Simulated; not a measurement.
**One structure type (P6_3/mmc), one member withheld**

Method: DFT, r2SCAN, all-electron LAPW, scalar-relativistic.

All cells have space group P6_3/mmc and are held fixed (conventional cell and sites). Prototypes and MP cells are computed structures that needn't be known or stable phases of these compounds. Gaps are the smallest over the k mesh and a high-symmetry path; Bader charges come from PAW runs of the same cells. Semilocal functionals give too small gaps and can close them; gaps under 0.4 eV may also close off the mesh. Rows with a moment start ferromagnetic; other orders may lie lower, and can open a gap.

Spin–orbit coupling is left out, though it moves levels of the heavy atoms by tenths of an eV or more.

Sr: a = 4.30 Å, b = 4.30 Å, c = 7.04 Å, α = 90.00°, β = 90.00°, γ = 120.00°; Sr 2c (0.333 0.667 0.250); 11×11×6 mesh, smearing 0.05 eV, MP-relaxed cell mp-139
Y: a = 3.64 Å, b = 3.64 Å, c = 5.88 Å, α = 90.00°, β = 90.00°, γ = 120.00°; Y 2c (0.333 0.667 0.250); 13×13×7 mesh, smearing 0.05 eV, MP-relaxed cell mp-112
Ru: a = 2.71 Å, b = 2.71 Å, c = 4.27 Å, α = 90.00°, β = 90.00°, γ = 120.00°; Ru 2c (0.333 0.667 0.250); 14×14×8 mesh, smearing 0.05 eV, MP-relaxed cell mp-33
Ag: a = 2.92 Å, b = 2.92 Å, c = 4.70 Å, α = 90.00°, β = 90.00°, γ = 120.00°; Ag 2c (0.333 0.667 0.250); 13×13×7 mesh, smearing 0.03 eV, MP-relaxed cell mp-10597
Os: a = 2.75 Å, b = 2.75 Å, c = 4.33 Å, α = 90.00°, β = 90.00°, γ = 120.00°; Os 2c (0.333 0.667 0.250); 15×15×9 mesh, smearing 0.05 eV, MP-relaxed cell mp-49
Re: a = 2.77 Å, b = 2.77 Å, c = 4.47 Å, α = 90.00°, β = 90.00°, γ = 120.00°; Re 2c (0.333 0.667 0.250); 14×14×8 mesh, smearing 0.08 eV, MP-relaxed cell mp-8

| compound | P (GPa) | gap (eV) | cell moment (μB) |
| --- | --- | --- | --- |
| Sr | 0.2 | none | unpolarised run |
| Y | 0.0 | none | 1.4 |
| Ag | -0.4 | none | unpolarised run |
| Os | -3.4 | none | unpolarised run |
| Re | -2.9 | none | unpolarised run |

Problem. Predict the row of Ru (its pressure aside) (no spin polarisation).

Solution. Gap (eV): none.

Timing: 12 timed runs behind this (inputs of 2 atoms) took 15 s to 3.7 min of wall time each (median 44 s), on one thread of Arm Neoverse V2 (where recorded). Launch command of the longest: `dft run input.yaml --threads 1 --pin off --max-ram 2048MiB --backend cpu --events-out ev --progress --plain --runs-dir out`. Some hosts were shared, and the program was a development build.
